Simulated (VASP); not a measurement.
The system is Cs2SnBr6.

```
Cs Sn Br
1.0
     0.00000    5.49314    5.49314
     5.49314    0.00000    5.49314
     5.49314    5.49314    0.00000
Cs Sn Br
2 1 6
Direct
  0.75000 0.75000 0.75000
  0.25000 0.25000 0.25000
  0.00000 0.00000 0.00000
  0.23935 0.23935 0.76065
  0.76065 0.76065 0.23935
  0.76065 0.23935 0.23935
  0.23935 0.76065 0.23935
  0.23935 0.76065 0.76065
  0.76065 0.23935 0.76065
```

The cell is a database's computed one.

| Item | Value |
| --- | --- |
| Program | VASP 6.6.1 |
| Task | relaxation of cell and atoms |
| Functional | PBEsol |
| Dispersion | D3(BJ) |
| Potentials or basis | VASP PAW PBE potentials, release 64 (Cs_sv, Sn_d, Br) |
| Cutoff | 600 eV |
| k mesh | 4 × 4 × 4 |
| Occupations | gaussian, width 0.02 eV |
| Spin | no spin polarisation |

At the start: pressure -1.4 GPa; volume 36.83 Å³/atom.

**Question.** Where does the relaxation end?

**Answer.** Over 12 steps the energy falls by 24.4 meV/atom and the volume is 32.25 Å³/atom (-12.5 %); space group Fm-3m (No. 225, to 0.05 Å).

Step by step:
| step | energy change (eV) | largest force (eV/Å) | pressure (GPa) | volume (Å³) |
| --- | --- | --- | --- | --- |
| 1 | 0.0000 | 0.0070 | -1.43 | 331.51 |
| 2 | -0.0829 | 0.3577 | -0.23 | 315.99 |
| 3 | -0.0846 | 0.4204 | -0.01 | 313.62 |
| 4 | -0.1328 | 0.3510 | 0.01 | 307.97 |
| 5 | -0.2132 | 0.1380 | 0.25 | 291.41 |
| 6 | -0.2156 | 0.0785 | 0.37 | 287.27 |
| 7 | -0.2158 | 0.0904 | 0.34 | 288.10 |
| 8 | -0.2142 | 0.0966 | -0.41 | 293.61 |
| 9 | -0.2192 | 0.0047 | -0.01 | 290.54 |
| 10 | -0.2192 | 0.0064 | 0.00 | 290.49 |
| 11 | -0.2192 | 0.0048 | 0.00 | 290.41 |
| 12 | -0.2192 | 0.0011 | 0.00 | 290.23 |

Final structure:
```yaml
crystal:
  lattice:
    - [0.00000, 5.25497, 5.25497]
    - [5.25497, 0.00000, 5.25497]
    - [5.25497, 5.25497, 0.00000]
  atoms:
    - { symbol: Cs, position: [0.75000, 0.75000, 0.75000] }
    - { symbol: Cs, position: [0.25000, 0.25000, 0.25000] }
    - { symbol: Sn, position: [0.00000, 0.00000, 0.00000] }
    - { symbol: Br, position: [0.24864, 0.24864, 0.75136] }
    - { symbol: Br, position: [0.75136, 0.75136, 0.24864] }
    - { symbol: Br, position: [0.75136, 0.24864, 0.24864] }
    - { symbol: Br, position: [0.24864, 0.75136, 0.24864] }
    - { symbol: Br, position: [0.24864, 0.75136, 0.75136] }
    - { symbol: Br, position: [0.75136, 0.24864, 0.75136] }
```

Caveat: the PAW data sets were made with another functional, which shifts forces and pressure a little.

Run time: the PBEsol+D3(BJ) cell relaxation behind this (9 atoms in its input) took 17 min of wall time on one MPI rank of Intel Xeon 6975P-C (Granite Rapids). Command: `mpirun -np 1 vasp_std > vasp.out`. The host was shared with other jobs.
